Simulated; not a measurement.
Runs of the program on TiPd. It takes space group P4/mmm (No. 123, tetragonal). Conventional cell: a = 2.815 Å, b = 2.815 Å, c = 3.866 Å, α = 90.00°, β = 90.00°, γ = 90.00°. Pd (site symmetry 4/mmm) is surrounded by 8 Ti at 2.77 Å and 4 Pd at 2.81 Å. Around Ti (site symmetry 4/mmm) lie 8 Pd at 2.77 Å and 4 Ti at 2.81 Å. The cell comes from a database or a generator and needn't be the stable form of this composition.

| task | level | cutoff (eV) | pressure (GPa) | V0 of scaled cells (Å³/atom) | B0 (GPa) |
| --- | --- | --- | --- | --- | --- |
| band structure | LDA | 253 | (b) | - | - |
| band structure | PBEsol | 253 | -4.0 | - | - |
| equation of state | LDA | - | - | 14.51 | (c) |
| equation of state | r2SCAN | - | - | 15.30 | 170 |
| equation of state | PBEsol | - | - | 14.95 | (a) |

Alike in all rows: potentials or basis all-electron LAPW, scalar-relativistic; no spin polarisation; cell as given; k mesh 9 × 9 × 7; smearing fermi-dirac 0.05 eV; basis error allowed 0.001 eV/atom.

Question: Fill in the values left out.

Answer: (a) 176; (b) -9.1; (c) 191.

Caveats: the cell was scaled at fixed shape and fractional positions, which overstates the stiffness of a crystal with free parameters, most of all of layers and chains (some runs).

Runs at the PBE level aren't shown here.

Wall times with 2 atoms in the input: PBEsol band structure, 26 s; LDA band structure, 28 s; LDA equation of state, 2.7 min; PBEsol equation of state, 2.9 min; r2SCAN equation of state, 3 min. They ran on one thread of Intel Xeon at 2.7 GHz. This isn't a like-for-like benchmark. The hosts were shared, and the program was a development build.
